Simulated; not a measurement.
The system is SiO2.

```
Si O
1.0
     5.06052    0.00000    0.00000
    -2.53026    4.38254    0.00000
     0.00000    0.00000    5.54135
Si O
3 6
Direct
  0.50000 0.00000 0.00000
  0.50000 0.50000 0.66667
  0.00000 0.50000 0.33333
  0.20861 0.79139 0.16667
  0.20861 0.41721 0.50000
  0.41721 0.20861 0.83333
  0.79139 0.20861 0.16667
  0.79139 0.58279 0.50000
  0.58279 0.79139 0.83333
```

The cell comes from a database or a generator and needn't be the stable form of this composition.

Base run:

```yaml
Program: an electronic-structure code
Functional: r2SCAN
Potentials_or_basis: built-in PAW
Cutoff: "500 eV (not typed: the program's choice for these potentials)"
k_mesh: 6 × 6 × 5
Occupations: fermi-dirac, width 0.05 eV
Spin: no spin polarisation
```

Its results: band gap on the k mesh 6.30 eV, indirect (least direct gap 6.49 eV); pressure 0.1 GPa; largest force 0.031 eV/Å.

Q: The run is repeated on the same cell with these changes: functional from r2SCAN to LDA; cutoff from 500 eV (not typed: the program's choice for these potentials) to 420 eV (not typed: the program's choice for these potentials). What comes out?

A: Band gap on the k mesh 5.44 eV, indirect (least direct gap 5.64 eV); pressure -1.7 GPa; largest force 0.020 eV/Å.

r2SCAN gives the wider gap, since meta-GGAs in the generalised Kohn-Sham scheme recover part of the derivative discontinuity.

Caveats: the PAW data sets come from PBE, with cores solved anew for the run's functional, which leaves a small shift of forces and pressure.

Wall time of the runs with 9 atoms in the input: r2SCAN band structure, 13 s; LDA band structure, 14 s. They ran on 4 threads of Arm Neoverse V2. Launch command: `dft run input.yaml --threads 4 --pin off --max-ram 11264MiB --backend cpu --events-out ev --progress --plain --runs-dir out`. This isn't a like-for-like benchmark. The hosts were shared, so the times are rough. The program was a development build.
